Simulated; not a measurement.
A surface is cut from this relaxed crystal of InSe:

```yaml
crystal:
  lattice:
    - [5.94661, -2.06926, 0.01756]
    - [5.94661, 2.06926, 0.01756]
    - [-1.60811, 0.00000, 4.19917]
  atoms:
    - { symbol: In, position: [0.88486, 0.88486, 0.01934] }
    - { symbol: In, position: [0.11514, 0.11514, 0.98066] }
    - { symbol: Se, position: [0.65294, 0.65294, 0.63354] }
    - { symbol: Se, position: [0.34706, 0.34706, 0.36646] }
```

Miller indices refer to the conventional cell of C2/m (No. 12), a = 11.893 Å, b = 4.139 Å, c = 4.497 Å, α = 90.00°, β = 110.79°, γ = 90.00°. The bulk's gap is 0.52 eV.

Consider the (110) slab of 12 planes, 10.4 Å thick with 15 Å of vacuum as cut; outer planes Se (top) and Se (bottom), atoms at the bulk's places.

Computed with DFT PBE+D3(BJ), scalar-relativistic, plane waves, PAW. Plane waves to 420 eV, a k mesh through Γ of 8×6×1 on the computed 12-atom cell and Gaussian smearing (0.05 eV); no spin polarisation. A dipole correction removes the field between periodic images along c.

(1) Predict the surface energy (mean of both faces).

(2) Estimate the gap of the slab on the mesh.

(3) Predict the bulk valence band top under the vacuum level.

(4) Estimate the bulk conduction band bottom under the vacuum level.

Gaps are read on the k points sampled, so a band crossing between them can be missed.

## Answers

(1) 0.77 J/m².

(2) 0.76 eV.

(3) 5.33 eV.

(4) 4.81 eV.

The reference crystal is a form of InSe, which isn't its usual structure.

Wall time of the runs, where recorded: PBE+D3(BJ) single point (12 atoms), 4.6 min on one thread of Arm Neoverse V2; PBE+D3(BJ) cell relaxation (4 atoms), 5.2 min on one thread of Intel Xeon at 2.5 GHz (Skylake/Cascade Lake). Launch command: `dft run input.yaml --threads 1 --pin off --max-ram 2560MiB --backend cpu --events-out ev --progress --plain --runs-dir out`. This isn't a like-for-like benchmark. The hosts were shared, so the times are rough. The program was a development build.
